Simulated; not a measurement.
Input, command and steps of a relaxation.

```yaml
crystal:
  lattice:
    - [-2.2586514253, 2.2586514253, 5.2021543879]
    - [2.2586514253, -2.2586514253, 5.2021543879]
    - [2.2586514253, 2.2586514253, -5.2021543879]
  atoms:
    - { symbol: Ca, position: [0.0, 0.0, 0.0] }
    - { symbol: Ge, position: [0.3715235491, 0.3715235491, 0.0] }
    - { symbol: Ge, position: [0.6284764509, 0.6284764509, 0.0] }
    - { symbol: Pd, position: [0.75, 0.25, 0.5] }
    - { symbol: Pd, position: [0.25, 0.75, 0.5] }
basis:
  ecutwfc: 420
kpoints:
  mp_grid: { grid: [12, 12, 12] }
hamiltonian:
  xc: pbe
scf:
  occupations: { method: gaussian, width: 0.1 }
output:
  forces: true
  stress: true
  eigenvalues: true
relax:
  adjacent_minimum: "off"
  f_tol: 0.01
  max_steps: 30
  cell: { stress_tol: 0.1, fix: [volume] }
```

```bash
dft run input.yaml --threads 1 --pin off --max-ram 2560MiB --backend cpu --events-out ev --progress --plain --runs-dir out
```

Level of theory: DFT PBE, scalar-relativistic, plane waves, PAW.

The volume is held at 1.1 times that of the relaxed cell.

Of 4 frames 3 are shown, positions in Å and forces in eV/Å; the SCF threshold varies from step to step. Steps run on the plane waves of an earlier cell, with a Pulay correction in the pressure. The basis is chosen afresh for the last frame, the zero of the energies, and at times for earlier ones too; energy and pressure step there, also at an unchanged geometry.

```xyz
5
Lattice="-2.2587 2.2587 5.2022 2.2587 -2.2587 5.2022 2.2587 2.2587 -5.2022" Properties=species:S:1:pos:R:3:forces:R:3 pbc="T T T" step=1 free_energy_over_end_meV_per_atom=0.96 pressure_GPa=-6.66
Ca    0.0000    0.0000    0.0000    0.0000    0.0000    0.0000
Ge    0.0000    0.0000    3.8654    0.0000    0.0000   -0.1832
Ge    0.0000    0.0000    6.5389    0.0000    0.0000    0.1832
Pd    0.0000    2.2587    2.6011    0.0000    0.0000    0.0000
Pd    2.2587    0.0000    2.6011    0.0000    0.0000    0.0000
5
Lattice="-2.2606 2.2606 5.1931 2.2606 -2.2606 5.1931 2.2606 2.2606 -5.1931" Properties=species:S:1:pos:R:3:forces:R:3 pbc="T T T" step=2 free_energy_over_end_meV_per_atom=0.11 pressure_GPa=-6.40
Ca    0.0000    0.0000    0.0000    0.0000    0.0000    0.0000
Ge    0.0000    0.0000    3.8406    0.0000    0.0000   -0.0554
Ge    0.0000    0.0000    6.5457    0.0000    0.0000    0.0554
Pd    0.0000    2.2606    2.5966    0.0000    0.0000    0.0000
Pd    2.2606    0.0000    2.5966    0.0000    0.0000    0.0000
5
Lattice="-2.2628 2.2628 5.1831 2.2628 -2.2628 5.1831 2.2628 2.2628 -5.1831" Properties=species:S:1:pos:R:3:forces:R:3 pbc="T T T" step=4 free_energy_over_end_meV_per_atom=0.00 pressure_GPa=-6.27
Ca    0.0000    0.0000    0.0000    0.0000    0.0000    0.0000
Ge    0.0000    0.0000    3.8244    0.0000    0.0000   -0.0005
Ge    0.0000    0.0000    6.5418    0.0000    0.0000    0.0005
Pd    0.0000    2.2628    2.5915    0.0000    0.0000    0.0000
Pd    2.2628    0.0000    2.5915    0.0000    0.0000    0.0000
```

Time: 2.7 min on 1 thread of Arm Neoverse V1, on a shared host, peak memory 0.81 GiB.